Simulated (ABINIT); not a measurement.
A calculation with ABINIT 10.8.3 (patched build) of Ti2SnC (ASE script, Cartesian positions):

File run.py:

```python
import json, os
import numpy as np
from ase.units import GPa
from ase.calculators.abinit import Abinit, AbinitProfile
from ase.io import read

atoms = read('Ti2SnC.xyz')

profile = AbinitProfile(command='mpirun --bind-to none -np 4 abinit', pp_paths=[os.path.abspath('pseudos')])
params = dict(
    pps='pawxml', xc='PBE',
    ecut=598.6505,
    pawecutdg=1197.301,
    kptopt=1,
    ngkpt=[10, 10, 2],
    nshiftk=1,
    shiftk=[0.0, 0.0, 0.0],
    ixc=11,
    nband=51,
    occopt=3,
    tsmear=0.05,
    nstep=100,
    tolvrs=1e-09,
    prtwf=0,
    prtden=0,
)

atoms.calc = Abinit(profile=profile, directory='run', **params)
energy = atoms.get_potential_energy()
forces = atoms.get_forces()
stress = atoms.get_stress()
print(f'energy {energy:.6f} eV')
print('forces (eV/A)')
print(np.round(forces, 5))
print('stress (GPa, Voigt, tension positive)', np.round(stress / GPa, 4))
json.dump(dict(energy=energy, forces=forces.tolist(), stress=stress.tolist(), cell=atoms.cell.tolist(), frac=atoms.get_scaled_positions(wrap=False).tolist()), open('results.json', 'w'))
```

File Ti2SnC.xyz:

```xyz
8
Lattice="3.1701730170 0.0000000000 0.0000000000 -1.5850865085 2.7454503671 0.0000000000 0.0000000000 0.0000000000 13.6952021000" Properties=species:S:1:pos:R:3 pbc="T T T"
Sn     1.5850865087      0.9151501223      3.4238005250
Sn    -0.0000000002      1.8303002448     10.2714015750
Ti     1.5850865087      0.9151501223     12.5811842367
Ti     1.5850865087      0.9151501223      7.9616189133
Ti    -0.0000000002      1.8303002448      5.7335831867
Ti    -0.0000000002      1.8303002448      1.1140178633
C      0.0000000000      0.0000000000      6.8476010500
C      0.0000000000      0.0000000000      0.0000000000
```

Potentials or basis: JTH PAW PBE v2.0.

Command:

```console
$ python run.py
```

The cell comes from a database or a generator and needn't be the stable form of this composition.

Question: Write the same calculation in another form: native input, structure from a POSCAR.

Answer: As run:

File run.abi:

```
# Pseudopotentials
pp_dirpath "./"
pseudos "Sn.GGA_PBE-JTH.xml, Ti.GGA_PBE-JTH.xml, C.GGA_PBE-JTH.xml"

# Structure
structure "poscar:POSCAR"
natom 8

# Plane-wave basis
ecut 22.0
pawecutdg 44.0

# k points
kptopt 1
ngkpt 10 10 2
nshiftk 1
shiftk 0.0 0.0 0.0

# Exchange and correlation
ixc 11

# Bands and occupations
nband 51
occopt 3
tsmear 0.05 eV

# SCF cycle
nstep 100
tolvrs 1.0e-9

# Output
iomode 3
prtwf 0
prteig 0
prtebands 0
enunit 2
prtden 1
prtvha 1
prtvclmb 1
prtpot 1
```

POSCAR

```
Ti2SnC
1.0
    3.1701730170      0.0000000000      0.0000000000
   -1.5850865085      2.7454503671      0.0000000000
    0.0000000000      0.0000000000     13.6952021000
Sn Ti C
2 4 2
Direct
    0.6666666667      0.3333333333      0.2500000000  Sn
    0.3333333333      0.6666666667      0.7500000000  Sn
    0.6666666667      0.3333333333      0.9186563400  Ti
    0.6666666667      0.3333333333      0.5813436600  Ti
    0.3333333333      0.6666666667      0.4186563400  Ti
    0.3333333333      0.6666666667      0.0813436600  Ti
    0.0000000000      0.0000000000      0.5000000000  C
    0.0000000000      0.0000000000      0.0000000000  C
```

Potentials or basis: JTH PAW PBE v2.0.

The run is started by

```sh
$ mpirun --bind-to none -np 4 abinit run.abi > log 2>&1
```

Both were run:

|  | ASE script, Cartesian positions | native input, structure from a POSCAR |
| --- | --- | --- |
| Pressure | 1.5 GPa | 1.5 GPa |
| Largest force | 0.088 eV/Å | 0.088 eV/Å |
| Band gap on the k mesh | none (metal or under the smearing width) | none (metal or under the smearing width) |
| Valence electrons inside the program's atomic spheres | Sn 12.10; Ti 10.26; C 2.43 | Sn 12.10; Ti 10.26; C 2.43 |

Keys that steer only the numerical path or the files written may differ.

Time and hardware: of two timed runs behind this (PBE single point; inputs of 8 atoms), the shorter took 81 s of wall time and the longer 82 s, on 4 MPI ranks of Arm Neoverse V2. The hosts were shared with other jobs.
